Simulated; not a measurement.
Relaxation of EuIrGe₃, step by step

The computed numbers are results of PBE+U (U_eff = 6 eV on Eu 4f), scalar-relativistic (collinear spin) in a plane-wave PAW code at 420 eV, 6×6×6 k-mesh, Gaussian smearing of 0.05 eV; PAW files: the program's generated set soft_2.

The chain of runs began from a structure of the Materials Project database, expanded in volume; all values here are this work's own. Such entries can be computed or ordered models and not known phases.

```yaml
crystal:
  lattice:
    - [-2.2372693634, 2.2372693634, 5.0860817698]
    - [2.2372693634, -2.2372693634, 5.0860817698]
    - [2.2372693634, 2.2372693634, -5.0860817698]
  atoms:
    - { symbol: Eu, position: [0.0002496523, 0.0002496523, 0.0], spin: 7.59 }
    - { symbol: Ge, position: [0.2437249766, 0.7437249766, 0.5] }
    - { symbol: Ge, position: [0.7437249766, 0.2437249766, 0.5] }
    - { symbol: Ge, position: [0.5858627722, 0.5858627722, 0.0] }
    - { symbol: Ir, position: [0.3490376223, 0.3490376223, 0.0] }
basis:
  ecutwfc: 420
  ecutrho_ratio: 4
kpoints:
  mp_grid: { grid: [6, 6, 6] }
hamiltonian:
  xc: pbe
  hubbard:
    sites:
      - { species: Eu, l: f, u_eff: 6.0, starting_ns: start.occupation_matrices }
    ns_hold: { iters: 6 }
scf:
  occupations: { method: gaussian, width: 0.05 }
  lower_state_search: "off"
output:
  forces: true
  stress: true
  eigenvalues: true
  populations: true
magnetization:
  spin_polarized: true
relax:
  f_tol: 0.01
  max_steps: 40
  cell: { stress_tol: 0.1, fix: [volume] }
```

Launched as:
```sh
dft run input.yaml --threads 4 --pin off --max-ram 7168MiB --backend cpu --events-out ev --progress --plain --runs-dir out
```

Positions (Å) and forces (eV/Å) at the first step:

```xyz
5
Lattice="-2.237 2.237 5.086 2.237 -2.237 5.086 2.237 2.237 -5.086" Properties=species:S:1:pos:R:3:forces:R:3 pbc="T T T"
Eu    0.000    0.000    0.003    0.000    0.000   -0.014
Ge    2.237    0.000    2.479    0.000    0.000    0.040
Ge    0.000    2.237    2.479    0.000    0.000    0.040
Ge    0.000    0.000    5.959    0.000    0.000   -0.040
Ir    0.000    0.000    3.550    0.000    0.000   -0.026
```

**Question.** Where does the relaxation end?

**Answer.** After 3 further evaluations the energy is 0.1 meV/atom lower and the largest force component 0.001 eV/Å; space group I4mm. The volume was held, and the pressure there is 0.3 GPa, so this isn't the equilibrium cell, whose volume is 20.4 against 20.4 Å³/atom here.
```xyz
5
Lattice="-2.237 2.237 5.089 2.237 -2.237 5.089 2.237 2.237 -5.089" Properties=species:S:1:pos:R:3 pbc="T T T"
Eu    0.000    0.000    0.002
Ge    2.237    0.000    2.484
Ge    0.000    2.237    2.484
Ge    0.000    0.000    5.959
Ir    0.000    0.000    3.551
```

The course:

| step | E − E(end) (meV/atom) | largest force component (eV/Å) | P (GPa) | a (Å) | b (Å) | c (Å) | accepted |
| --- | --- | --- | --- | --- | --- | --- | --- |
| 1 | 0.05 | 0.040 | 0.25 | 5.990 | 5.990 | 5.990 | yes |
| 2 | 0.01 | 0.013 | 0.32 | 5.993 | 5.993 | 5.993 | yes |
| 3 | 0.00 | 0.001 | 0.31 | 5.992 | 5.992 | 5.992 | yes |
| 4 | 0.00 | 0.001 | 0.31 | 5.992 | 5.992 | 5.992 | yes |

Late in the path the plane-wave basis is renewed for the changed cell, which shifts energy and pressure at the same geometry (Pulay error), so rows before the renewal hold an offset.

The run read the state of its open shells from an earlier run, which isn't shown.

Step 3 in full:

```xyz
5
Lattice="-2.237 2.237 5.089 2.237 -2.237 5.089 2.237 2.237 -5.089" Properties=species:S:1:pos:R:3:forces:R:3 pbc="T T T"
Eu    0.000    0.000    0.002    0.000    0.000    0.001
Ge    2.237    0.000    2.484    0.000    0.000    0.000
Ge    0.000    2.237    2.484    0.000    0.000    0.000
Ge    0.000    0.000    5.959    0.000    0.000   -0.001
Ir    0.000    0.000    3.551    0.000    0.000    0.001
```

Run time: 15 s on 4 threads of AMD EPYC 9R45 96-Core Processor (Zen 5) (shared host), peak memory 0.82 GiB.

Spin–orbit coupling, which matters for such heavy elements, is left out. Site moments are of spin, integrated over atomic spheres. Only parallel moments were tried, so the real magnetic order may be another. The k-mesh is coarse, so small energy differences aren't converged.
